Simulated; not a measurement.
## Property card for CoB2W2

Level of theory: DFT PBEsol, scalar-relativistic, plane waves, PAW.

Settings: cutoff 420 eV, Γ-centred mesh 14×14×14 on the computed 5-atom cell, Gaussian smearing of 0.10 eV; no spin polarisation.

The structure is relaxed at this level of theory with its symmetry kept. Whether it is the stable form of this composition wasn't checked.

```
CELL_PARAMETERS angstrom
-1.58095 2.26305 3.52348
1.58095 -2.26305 3.52348
1.58095 2.26305 -3.52348
ATOMIC_POSITIONS crystal
Co 0.00000 0.00000 0.00000
B 0.70716 0.50000 0.20716
B 0.29284 0.50000 0.79284
W 0.29884 0.79884 0.50000
W 0.70116 0.20116 0.50000
```

Formation energy from the elements' standard states (uncorrected)?

-0.527 eV/atom.

Density of states at the Fermi level?

2.51 states/eV per cell.

Löwdin character within 0.5 eV of the Fermi level?

W 5d 47 %, Co 3d 41 %, B 2p 8 %.

Bulk modulus?

357 GPa.

Its pressure derivative?

4.3.

Bader charges (e)?

Co (1 in the cell) -0.29, B (2 in the cell) -0.67, W (2 in the cell) 0.81.

Spin-orbit coupling is left out, which matters for the bands of heavy elements. Spin polarisation was left out, and a magnetic state may lie lower.

A ferromagnetic start lost its moments in a first run, so spin was left out; other magnetic orders weren't tried.

Time and hardware: 9 of the runs behind this took 0.59 s to 3.5 min of wall time each (median 3.1 min), on 1 to 8 threads of Arm Neoverse V1 (where recorded). Of these: PBEsol cell relaxation, 2.9 min on one thread; PBEsol single point, 3.5 min on one thread. The times give a sense of scale, and aren't a controlled comparison. Some hosts were shared, so the times are rough. The program was a development build.
